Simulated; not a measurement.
**InGaP2: strain energy, fitted**

InGaP2, R3m, a = 3.999 Å, c = 19.686 Å. The structure is a Materials Project entry; whether it is the stable form wasn't checked. The program: PBEsol, PAW, 420 eV, Γ-centred 12×12×2 mesh on 12 atoms, Gaussian smearing 0.02 eV; no spin polarisation. Series: biaxial strain in the a-b plane, c and atoms relaxed; x is the strain in per cent. y is the free energy over the unstrained cell, V0 = 22.720 Å³/atom.

```tsv
x (%)	y (meV/atom)
-3.0	20.87
-2.0	9.10
-1.0	2.23
0.0	0.00
1.0	2.16
2.0	8.45
3.0	?
```

Task: Fit y = c2 x² + c3 x³ to the other rows, turn c2 into a modulus, and predict the missing energy.

Result: Least squares on the rows shown. y = 2.1947 x² − 0.041256 x³. In eV per unit strain² c2 is 21.95; M is the biaxial modulus (E = M V0 ε²): 21.95 × 160.2 / (22.720) = 155 GPa. At x = 3.0 the fit asked for gives 18.64 meV/atom. The run gave 18.60 meV/atom, so the fit is 0.04 meV/atom too high, a small miss on the scale of the series.

Cost: 14 of the runs behind this (inputs of 12 atoms) took 22 s to 2 min of wall time each (median 91 s), on one thread of AMD EPYC 9R45 (Zen 5). The hosts were shared, so the times are rough. The program was a development build.
